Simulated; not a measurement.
CrB2: the effect of functional

The system is CrB2.

```
Cr B
1.0
     2.95007    0.00000    0.00000
    -1.47503    2.55483    0.00000
     0.00000    0.00000    3.04940
Cr B
1 2
Direct
  0.00000 0.00000 0.00000
  0.66667 0.33333 0.50000
  0.33333 0.66667 0.50000
```

The cell isn't the ideal one: volume scaled by 0.98.

Alike in all runs:

- Program: an electronic-structure code
- Task: single point
- Potentials or basis: built-in PAW
- k mesh: 10 × 10 × 9
- Occupations: fermi-dirac, width 0.05 eV
- Spin: collinear spin, ferromagnetic start
- Starting moments: [3.0, 0.0, 0.0] μB

```csv
functional,cutoff,pressure (GPa),moment (μB)
LDA,420 eV (not typed: the program's choice for these potentials),-15.5,0.68
PBEsol,420 eV (not typed: the program's choice for these potentials),?,?
r2SCAN,500 eV (not typed: the program's choice for these potentials),6.4,1.97
```

What does the run with functional PBEsol give?

Pressure -6.6 GPa; moment 1.03 μB.

Caveats: a cell with one magnetic atom can't hold antiferromagnetic order, which such compounds often take; the PAW data sets come from PBE, with cores solved anew for the run's functional, which leaves a small shift of forces and pressure; the magnetic or orbital state may not be the lowest (some runs).

Wall time of the runs with 3 atoms in the input: PBEsol single point, 4 s; LDA single point, 4.3 s; r2SCAN single point, 7.3 s. They ran on 2 threads of Intel Xeon at 2.7 GHz. This isn't a like-for-like benchmark. The hosts were shared, so the times are rough. The program was a development build.
